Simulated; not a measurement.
In2Te3: structures and pressure

The calculation used DFT PBE, scalar-relativistic, plane waves, PAW. Settings: cutoff 420 eV, Γ-centred meshes no coarser than 0.19 Å⁻¹ for metals and 0.3 Å⁻¹ for insulators (2π included), Gaussian smearing.

Temperature and zero-point effects are left out. Larger cells and other orderings weren't all tried, so the list isn't exhaustive. The k mesh leaves about 4 meV/atom of noise in metals. Spin–orbit coupling is left out.  Against the elements the lowest lies at -0.31 eV/atom.

4 of the 4 relaxed structures, chosen for unlike contacts. Contacts of a pair count up to 1.25 times its shortest distance.

| cell | type or group | contacts | shortest In–Te (Å) | V (Å³/atom) | gap on mesh (eV) | ΔE (meV/atom) |
| --- | --- | --- | --- | --- | --- | --- |
| A | P3m1 | In: 4 Te; Te: 2.7 In + 2 Te | 2.69 | 38.66 | 0.00 | 204 |
| B | tetradymite | In: 6 Te; Te: 4 In | 2.93 | 31.84 | 0.00 | 64 |
| C | Pn-3m | In: 6 Te; Te: 4 In + 4 Te | 3.15 | 38.47 | 0.00 | 396 |
| D | Imm2 | In: 4 Te; Te: 2.7 In | 2.77 | 38.23 | 0.11 | 0 |

Question: With H = E + PV at fixed volumes, which structure takes over first under pressure?

Answer: Enthalpies over D in meV/atom, with 1 GPa Å³ = 6.24 meV:

```json
{"P (GPa)": "0", "B": "64", "A": "204", "C": "396"}
{"P (GPa)": "1", "B": "24", "A": "207", "C": "398"}
{"P (GPa)": "3", "B": "-56", "A": "212", "C": "401"}
```

B (tetradymite) is the only denser one, so it alone can cross, at 64 / (6.24 × 6.39) = 1.6 GPa. This holds only while the pressure stays small beside the bulk moduli; compression, and phases that weren't computed, would shift it.

Cost: 10 of the runs behind this took 10 s to 11 min of wall time each (median 1.9 min), on 1 to 4 threads of various AMD EPYC and Arm Neoverse processors (where recorded). Some hosts were shared, so the times are rough. The program was a development build.
